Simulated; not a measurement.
**Pressure against volume: TeRh**

```xyz
4
Lattice="3.9900 0.0000 0.0000 -1.9950 3.4554 0.0000 0.0000 0.0000 5.6600" Properties=species:S:1:pos:R:3 pbc="T T T"
Te    0.0000    2.3036    1.4150
Te    1.9950    1.1518    4.2450
Rh    0.0000    0.0000    0.0000
Rh    0.0000    0.0000    2.8300
```

The cell is COD entry 9008916, as deposited and not checked against the literature; nothing was relaxed.

Spin–orbit coupling is left out, though it moves levels of the heavy atoms by tenths of an eV or more.

All numbers are computed: DFT, PBEsol, all-electron LAPW, scalar-relativistic; DFT, PBEsol, PAW with the program's default frozen-core files, scalar-relativistic.

For LAPW: a Γ-centred 10×10×6 k mesh, Fermi–Dirac smearing of 0.05 eV, basis error target 1 meV/atom, no spin polarisation. PAW takes a cutoff of 420 eV at this cell (files made with PBE, cores remade for this functional). The runs share mesh, smearing and spin set-up. Plane-wave (PAW) pressures include the program's estimate of the Pulay term.

The cell above is scaled evenly, with fractional coordinates and shape held.

```json
{"V/V(cell)": "0.9400", "V (Å³/atom)": "18.338", "P, LAPW (GPa)": "10.22", "P, PAW (GPa)": "10.20", "free energy over the lowest listed, PAW (meV/atom)": "34.2"}
{"V/V(cell)": "0.9600", "V (Å³/atom)": "18.729", "P, LAPW (GPa)": "6.32", "P, PAW (GPa)": "6.30", "free energy over the lowest listed, PAW (meV/atom)": "14.2"}
{"V/V(cell)": "0.9800", "V (Å³/atom)": "19.119", "P, LAPW (GPa)": "2.86", "P, PAW (GPa)": "2.85", "free energy over the lowest listed, PAW (meV/atom)": "3.1"}
{"V/V(cell)": "0.9900", "V (Å³/atom)": "19.314", "P, LAPW (GPa)": "1.28", "P, PAW (GPa)": "1.27", "free energy over the lowest listed, PAW (meV/atom)": "0.6"}
{"V/V(cell)": "1.0000", "V (Å³/atom)": "19.509", "P, LAPW (GPa)": "-0.21", "P, PAW (GPa)": "-0.22", "free energy over the lowest listed, PAW (meV/atom)": "0.0"}
{"V/V(cell)": "1.0100", "V (Å³/atom)": "19.704", "P, LAPW (GPa)": "-1.61", "P, PAW (GPa)": "-1.62", "free energy over the lowest listed, PAW (meV/atom)": "1.1"}
{"V/V(cell)": "1.0200", "V (Å³/atom)": "19.899", "P, LAPW (GPa)": "?", "P, PAW (GPa)": "?", "free energy over the lowest listed, PAW (meV/atom)": "?"}
{"V/V(cell)": "1.0400", "V (Å³/atom)": "20.289", "P, LAPW (GPa)": "-5.33", "P, PAW (GPa)": "-5.33", "free energy over the lowest listed, PAW (meV/atom)": "14.0"}
{"V/V(cell)": "1.0600", "V (Å³/atom)": "20.679", "P, LAPW (GPa)": "-7.45", "P, PAW (GPa)": "-7.46", "free energy over the lowest listed, PAW (meV/atom)": "29.7"}
```

Fill in the row V/V(cell) = 1.0200.

P, LAPW (GPa) = -2.92, P, PAW (GPa) = -2.93, free energy over the lowest listed, PAW (meV/atom) = 3.9.

What do Birch–Murnaghan fits to the pressures give?

LAPW: V0 = 19.48 Å³/atom, B0 = 145 GPa, B0′ = 5.0; PAW: V0 = 19.48 Å³/atom, B0 = 145 GPa, B0′ = 5.0.

PAW's V0 lies -0.01 % from the all-electron value and its B0 0.0 %. With shape and internal coordinates held, B0 is an upper bound to the relaxed modulus.

Timing: 18 timed runs behind this (inputs of 4 atoms) took 3.5 s to 1.7 min of wall time each (median 21 s), on one thread of AMD EPYC 9R45 (Zen 5) or Arm Neoverse V1. Launch command: `dft run input.yaml --threads 1 --pin off --max-ram 4096MiB --backend cpu --events-out ev --progress --plain --runs-dir out`. The hosts were shared, so the times are rough. The program was a development build.
